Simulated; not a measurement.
B2W: the effect of functional

The system is B2W.

```
W B
1.0
     2.97918    0.00000    0.00000
    -1.48959    2.58005    0.00000
     0.00000    0.00000    3.00878
W B
1 2
Direct
  0.00000 0.00000 0.00000
  0.66667 0.33333 0.50000
  0.33333 0.66667 0.50000
```

The cell isn't the ideal one: volume scaled by 0.96.

Alike in all runs:

```yaml
Program: an electronic-structure code
Task: single point
Potentials_or_basis: all-electron LAPW, scalar-relativistic
Basis_error_allowed: 0.002 eV/atom
k_mesh: 10 × 10 × 9
Occupations: fermi-dirac, width 0.05 eV
Spin: no spin polarisation
```

| functional | cutoff | pressure (GPa) |
| --- | --- | --- |
| LDA | 297 eV (chosen from the basis error) | 41.8 |
| PBEsol | 293 eV (chosen from the basis error) | ? |
| r2SCAN | 293 eV (chosen from the basis error) | 53.3 |

Problem. What does the run with functional PBEsol give?

Solution. Pressure 49.9 GPa.

Timing: 3 timed runs behind this (inputs of 3 atoms) took 19 to 21 s of wall time each, on 2 threads of Intel Xeon at 2.5 GHz (Skylake/Cascade Lake). The hosts were shared, and the program was a development build.
